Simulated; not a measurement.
# Cs2NaYCl6 (Fm-3m): Gd in place of Y

Aim: put Gd in place of Y into a supercell of Cs2NaYCl6 (Fm-3m) with 20 atoms, relax the atoms and find what it costs and how the neighbours respond.

All numbers below are computed with an electronic-structure code (DFT PBE+U (U_eff = 3 eV on Gd 4f), scalar-relativistic, plane waves, PAW).

4 further runs of the same task are left out: 4 set aside as unsound or not needed.

## (1) Starting point

The cell holds 20 atoms (Cl12Cs4GdNa2Y): a = 7.713 Å, b = 7.713 Å, c = 10.908 Å, α = 90.00°, β = 90.00°, γ = 90.00°.

The coordinates of this cell stand in the input of its own run.

The host was relaxed before at PBE: a = 10.908 Å, b = 10.908 Å, c = 10.908 Å, α = 90.00°, β = 90.00°, γ = 90.00° (conventional cell), 32.447 Å³/atom.

Places, in fractions of the supercell: Gd in place of Y at (0.500, 0.500, 0.500). The start keeps the symmetry of the ideal site.

## (2) Band edges of the host over the zone

Input file input.yaml:

```yaml
crystal:
  lattice:
    - [0.0, 5.4540097303, 5.4540097303]
    - [5.4540097303, 0.0, 5.4540097303]
    - [5.4540097303, 5.4540097303, 0.0]
  atoms:
    - { symbol: Cs, position: [0.75, 0.75, 0.75] }
    - { symbol: Cs, position: [0.25, 0.25, 0.25] }
    - { symbol: Na, position: [0.5, 0.5, 0.5] }
    - { symbol: "Y", position: [0.0, 0.0, 0.0] }
    - { symbol: Cl, position: [0.7577952244, 0.2422047756, 0.2422047756] }
    - { symbol: Cl, position: [0.2422047756, 0.2422047756, 0.7577952244] }
    - { symbol: Cl, position: [0.2422047756, 0.7577952244, 0.7577952244] }
    - { symbol: Cl, position: [0.2422047756, 0.7577952244, 0.2422047756] }
    - { symbol: Cl, position: [0.7577952244, 0.2422047756, 0.7577952244] }
    - { symbol: Cl, position: [0.7577952244, 0.7577952244, 0.2422047756] }
basis:
  ecutwfc: 420
  xc_grid: 2
kpoints:
  mp_grid: { grid: [4, 4, 4] }
  band_path: { path: [VBM, CBM], npoints: 2 }
hamiltonian:
  xc: pbe
scf:
  occupations: { method: gaussian, width: 0.02 }
output:
  forces: true
  stress: true
  eigenvalues: true
```

Run with:

```sh
> dft run input.yaml --threads 8 --pin off --max-ram 14336MiB --backend cpu --events-out ev --progress --plain --runs-dir out
```

Standard output:

```text
Warning: RAYON_NUM_THREADS=8 ignored (pool sized by the plan → 8); use --threads N
Engine: dft, aarch64-unknown-linux-gnu
Pseudopotentials: kind: paw
Pseudopotential: Cs, paw, valence charge 9, recommended cutoff 420 eV (normal), Cs.paw
Pseudopotential: Na, paw, valence charge 9, recommended cutoff 420 eV (normal), Na.paw
Pseudopotential: Y, paw, valence charge 11, recommended cutoff 420 eV (normal), Y.paw
Pseudopotential: Cl, paw, valence charge 7, recommended cutoff 420 eV (normal), Cl.paw
Functional definition: PBE
  parameter kappa = 0.804
  parameter beta = 0.06672455060314922
  exchange = pbe_x(kappa = kappa, mu = beta*pi^2/3)
  correlation = pbe_c(beta = beta)
Crystal: 10 atoms, lattice volume = 324.472 Å³
Basis set: ecut = 420 eV, 6375 PW (Γ), exchange–correlation on 108×108×108 points (8 copies of the dense FFT grid, shifted against one another)
Bands: 50, of which v1, the nominal top of the filled ones, is band 40 counted from 1 (39 counted from 0)
Symmetry: 48 space group operations
Space group: Fm-3m (ITA 225), of the structure as read, at distance tolerance 6.9e-5 Å
k-points: 8 of 64
Non-local potential: Cs, projectors of the file, l = 0: 3, l = 1: 2, l = 2: 2, l = 3: 2
Non-local potential: Na, projectors of the file, l = 0: 3, l = 1: 2, l = 2: 1
Non-local potential: Y, projectors of the file, l = 0: 3, l = 1: 2, l = 2: 2, l = 3: 1
Non-local potential: Cl, projectors of the file, l = 0: 2, l = 1: 2, l = 2: 2
PAW form: soft (Blöchl's): semilocal exchange-correlation on the pseudo side does not see the compensation charge
PAW one-centre angular grid: Cs, 194 points (default); XC on 64 Gauss nodes
PAW one-centre angular grid: Na, 110 points (default); XC on 64 Gauss nodes
PAW one-centre angular grid: Y, 590 points (default); XC on 64 Gauss nodes
PAW one-centre angular grid: Cl, 110 points (default); XC on 64 Gauss nodes
Initial density: superposition of atomic densities (neutral atoms: chi_scale 0, normalization atom), corrected by the library's trained network
Initial wavefunctions: pseudopotential atomic-orbital guess
Functional: x = pbe(κ = 0.804, μ = 0.2195149727645171), c = pbe(β = 0.06672455060314922)
SCF iter   1: F=—  HF=-23175.235124 eV  |F-HF|=—  |Δ(HF+E_count)|=         —  Δρ=2.00e-4  dr2=6.58e-5  ethr=1.77e-3  ⟨swp⟩=10.0  Hψ=2042  notcnv=0  defer=1
preconditioner: auto → Resta (q_TF=auto, 2.160 Å⁻¹)  ε∞=3.1  [insulator: Δε(μ)=5.104 eV  Ē_g=10.912 eV  σ=0.020 eV  W_gap=1.00  n_scr=58 (ndim 8)  ℏωp=16.0 eV  f_vac=0.040  D(μ)=0.00/eV (n_scr^D=0)  ε∞_Penn≈3.1]
SCF iter   2: F=—  HF=-23175.235041 eV  |F-HF|=—  |Δ(HF+E_count)|=   8.33e-5  Δρ=1.23e-4  dr2=3.83e-5  ethr=8.22e-8  ⟨swp⟩=3.2  Hψ=1050  notcnv=0  defer=30
SCF iter   3: F=—  HF=-23175.235090 eV  |F-HF|=—  |Δ(HF+E_count)|=   4.91e-5  Δρ=4.46e-5  dr2=6.56e-6  ethr=4.79e-8  ⟨swp⟩=2.0  Hψ=582  notcnv=0  defer=30
SCF iter   4: F=—  HF=-23175.235103 eV  |F-HF|=—  |Δ(HF+E_count)|=   1.31e-5  Δρ=1.45e-5  dr2=7.63e-7  ethr=8.20e-9  ⟨swp⟩=2.0  Hψ=630  notcnv=0  defer=30
iter 5 did not close the SCF: its close was put off for the readings that it lacked (scf_convergence_deferred on its scf_iter line)
SCF iter   5: F=-23175.235103 eV  HF=-23175.235103 eV  |F-HF|=4.36e-9  |Δ(HF+E_count)|=   6.41e-8  Δρ=3.59e-6  dr2=4.20e-8  ethr=9.53e-10  ⟨swp⟩=2.0  Hψ=497  notcnv=0  defer=30
SCF iter   6: F=-23175.235103 eV  HF=-23175.235103 eV  |F-HF|=5.42e-10  |Δ(HF+E_count)|=   7.84e-9  Δρ=7.74e-7  dr2=1.94e-9  ethr=5.24e-11  ⟨swp⟩=9.2  Hψ=1891  notcnv=0
SCF 1 converged in 6 iterations: F = -23175.235103 eV  dr2 = 1.94e-9
NSCF: frozen V_eff on 16 k-points
NSCF: frozen V_eff on 16 k-points
NSCF: frozen V_eff on 16 k-points
NSCF: frozen V_eff on 9 k-points
NSCF: frozen V_eff on 2 k-points
NSCF: frozen V_eff on 2 k-points
NSCF: frozen V_eff on 3 k-points
SCF converged after 6 iterations
Free energy (F): -23175.235103 eV
Harris-Foulkes:  -23175.235103 eV  (|F-HF|=5.42e-10)
Internal energy: -23175.235103 eV  (E = F + TS)
E sigma→0 (E₀):  -23175.235103 eV
Fermi energy:    4.223349 eV
--- Per-component energies (eV) ---
  E_band       = -627.075642
  E_kinetic    = 1678.162061
  E_local      = -4454.847705  (includes V_loc(G=0)·N_el)
  E_nonlocal   = 395.145477
  E_hartree    = 1554.275745
  E_xc         = -1207.178983
  E_vxc        = -1238.455966  (∫ρ·V_xc dr)
  E_paw        = -17177.671315  (= ΣΔE_a)
  E_vpaw       = -115.632200  (= ΣTr[D̂ρ^β])
  E_aug_tail   = 0.000513  (compensation charges beyond the density's cutoff)
  E_ewald      = -3963.120897
  E_smearing   = -0.000000  (= −TS)
  E_closure    = 0.000000  (closes the sum)
  Σ components = -23175.235103   (vs F -23175.235103, Δ=0.00e0)
--- Forces (eV/Å), atoms counted from 1 ---
  atom   1  Cs     0.00000000    -0.00000000     0.00000000
  atom   2  Cs     0.00000000     0.00000000    -0.00000000
  atom   3  Na     0.00000000    -0.00000000    -0.00000000
  atom   4  Y      0.00000000    -0.00000000     0.00000000
  atom   5  Cl     0.00055027    -0.00000000     0.00000000
  atom   6  Cl     0.00000000    -0.00000000     0.00055027
  atom   7  Cl    -0.00055027     0.00000000     0.00000000
  atom   8  Cl     0.00000000     0.00055027     0.00000000
  atom   9  Cl    -0.00000000    -0.00055027     0.00000000
  atom  10  Cl     0.00000000     0.00000000    -0.00055027
  max |Σ_I F_I| component: 4.88e-18 eV/Å
--- Stress (GPa, compression-positive) ---
       -0.004962       0.000000       0.000000
        0.000000      -0.004962      -0.000000
        0.000000      -0.000000      -0.004962
  P = ⅓ Tr σ = -0.0050 GPa (-0.050 kbar)
--- Band table (eV; the first three rows and the last of 8) ---
  k-point 0: bands = ["-47.5614", "-38.8732", "-19.4810", "-19.4810", "-19.4810", "-18.9217", "-18.9217", "-18.9217", "-17.3272", "-17.3182", "-11.1398", "-10.8247", "-10.8247", "-10.7539", "-10.7539", "-10.7539", "-4.2410", "-4.2410", "-4.2410", "-4.1527", "-4.1527", "-4.1527", "-0.8883", "0.2283", "0.2283", "0.2370", "0.2370", "0.2370", "0.3260", "0.3260", "0.3260", "1.1705", "1.1705", "1.1705", "1.4465", "1.4465", "1.4465", "1.6721", "1.6721", "1.6721", "6.7746", "6.7746", "6.7746", "7.0378", "8.1623", "8.1623", "8.5651", "8.5651", "8.5651", "9.1811"]
  k-point 1: bands = ["-47.5614", "-38.8732", "-19.4810", "-19.4810", "-19.4810", "-18.9218", "-18.9217", "-18.9217", "-17.3255", "-17.3192", "-11.1070", "-10.8447", "-10.8447", "-10.7992", "-10.7344", "-10.7344", "-4.2170", "-4.2170", "-4.1863", "-4.1541", "-4.1541", "-4.1263", "-0.7242", "0.0484", "0.0484", "0.0845", "0.2860", "0.3784", "0.3784", "0.4749", "0.4749", "1.0479", "1.0479", "1.1144", "1.2314", "1.4104", "1.4104", "1.5540", "1.5540", "1.5998", "6.8548", "6.8914", "6.8914", "7.5707", "8.5213", "8.5213", "8.7426", "8.7801", "8.7801", "9.3026"]
  k-point 2: bands = ["-47.5614", "-38.8732", "-19.4810", "-19.4810", "-19.4810", "-18.9220", "-18.9217", "-18.9217", "-17.3222", "-17.3220", "-11.0605", "-10.8594", "-10.8594", "-10.8581", "-10.7204", "-10.7204", "-4.1769", "-4.1769", "-4.1713", "-4.1713", "-4.1162", "-4.1129", "-0.4860", "-0.1004", "-0.0177", "-0.0177", "0.3050", "0.4655", "0.4655", "0.5986", "0.5986", "0.7007", "0.9067", "0.9067", "1.3382", "1.3858", "1.3858", "1.4154", "1.4154", "1.4817", "6.9266", "6.9942", "6.9942", "8.4911", "8.5238", "8.8912", "8.8912", "9.1723", "9.1723", "9.3692"]
  k-point 7: bands = ["-47.5614", "-38.8732", "-19.4810", "-19.4810", "-19.4810", "-18.9218", "-18.9218", "-18.9218", "-17.3219", "-17.3219", "-11.0433", "-10.9375", "-10.8443", "-10.7592", "-10.7592", "-10.7429", "-4.1550", "-4.1525", "-4.1525", "-4.1498", "-4.1165", "-4.1127", "-0.3859", "-0.3443", "0.0903", "0.2192", "0.2192", "0.4271", "0.4271", "0.5031", "0.5780", "0.9671", "0.9671", "1.0944", "1.1169", "1.1169", "1.1554", "1.2007", "1.4802", "1.4802", "7.0201", "7.0201", "7.2083", "8.0889", "8.9739", "9.2099", "9.2099", "9.4123", "9.5577", "9.5577"]
```

Wall time 4.9 s (8 threads of Arm Neoverse V1, shared host); peak memory 1 GiB.

Read off: volume 32.447 Å³/atom, pressure 0.00 GPa, gap on the mesh 5.10 eV.

The search over the zone gives a gap of 5.10 eV.

(Part 1 of 2 ends here.)
